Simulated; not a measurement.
## MgBr2 — 81Br nuclear quadrupole resonance

Cell: a Materials Project structure (computed, not necessarily an observed phase), whose atoms a relaxation with r2SCAN at fixed cell left in place.

```
CELL_PARAMETERS angstrom
3.85747 0.00000 0.00000
-1.92873 3.34067 0.00000
0.00000 0.00000 6.40192
ATOMIC_POSITIONS crystal
Mg 0.00000 0.00000 0.00000
Br 0.33333 0.66667 0.23348
Br 0.66667 0.33333 0.76652
```

Atom numbers follow the list; atoms alike are taken as one site, whose name carries the number of the first.

Level of theory: DFT, r2SCAN, plane waves and PAW, scalar-relativistic, 500 eV cutoff, Γ-centred 10×10×5 k-points, Fermi–Dirac smearing 0.01 eV.

81Br: I = 3/2, Q = 257.9 mb (year-2017 value). Static lattice, zero field.

Question: At which frequencies do the 81Br NQR lines lie?

Answer: For I = 3/2 there is one line, ν = (|C_Q|/2)(1 + η²/3)^½.

| site | atoms | V_zz (10²¹ V/m²) | C_Q (MHz) | η | line frequencies (MHz) |
| --- | --- | --- | --- | --- | --- |
| Br | 2, 3 | -3.80 | -23.7 | 0.00 | 11.8 |

Question: And for ⁷⁹Br (I = 3/2, Q = 308.7 mb) on Br?

Answer: C_Q scales with Q to -28.3 MHz, with lines at 14.2 MHz.

An axis of threefold or higher order runs through Br, so V_zz lies along it and η is zero.

Cost: the run behind this (3 atoms in its input) took 24 s of wall time on one thread of Arm Neoverse V2, with a peak memory of 0.62 GiB. The command was `dft run input.yaml --threads 1 --pin off --max-ram 3072MiB --backend cpu --events-out ev --progress --plain --runs-dir out`. The host was shared, and the program was a development build.
